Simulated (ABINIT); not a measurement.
The system is LuSb.

```
CELL_PARAMETERS angstrom
0.00000 3.03933 3.03933
3.03933 0.00000 3.03933
3.03933 3.03933 0.00000
ATOMIC_POSITIONS crystal
Lu 0.00000 0.00000 0.00000
Sb 0.50000 0.50000 0.50000
```

The cell is a database's computed one.

Base run:

| Property | Result |
| --- | --- |
| Program | ABINIT 10.8.3 (patched build) |
| Functional | SOGGA |
| Potentials or basis | JTH PAW PBE v2.0 |
| Cutoff | 626 eV |
| k mesh | 8 × 8 × 8 |
| Occupations | fermi-dirac, width 0.05 eV |
| Spin | no spin polarisation |

Its results: band gap on the k mesh none (metal or under the smearing width); pressure -3.5 GPa.

Q: The run is repeated on the same cell with these changes: functional from SOGGA to BLYP. What comes out?

A: Band gap on the k mesh none (metal or under the smearing width); pressure 3.4 GPa.

BLYP binds less tightly than SOGGA, so the same cell stands under more pressure.

Caveats: the PAW data sets were made with another functional, which shifts forces and pressure a little; spin-orbit coupling is left out, which moves the levels of the heavy elements.

Wall times with 2 atoms in the input: SOGGA band structure, 4.5 min; BLYP band structure, 5.8 min. They ran on one thread of Arm Neoverse V1. Launch command: `abinit run.abi > log 2>&1`. The times give a sense of scale, and aren't a controlled comparison. The hosts were shared with other jobs.
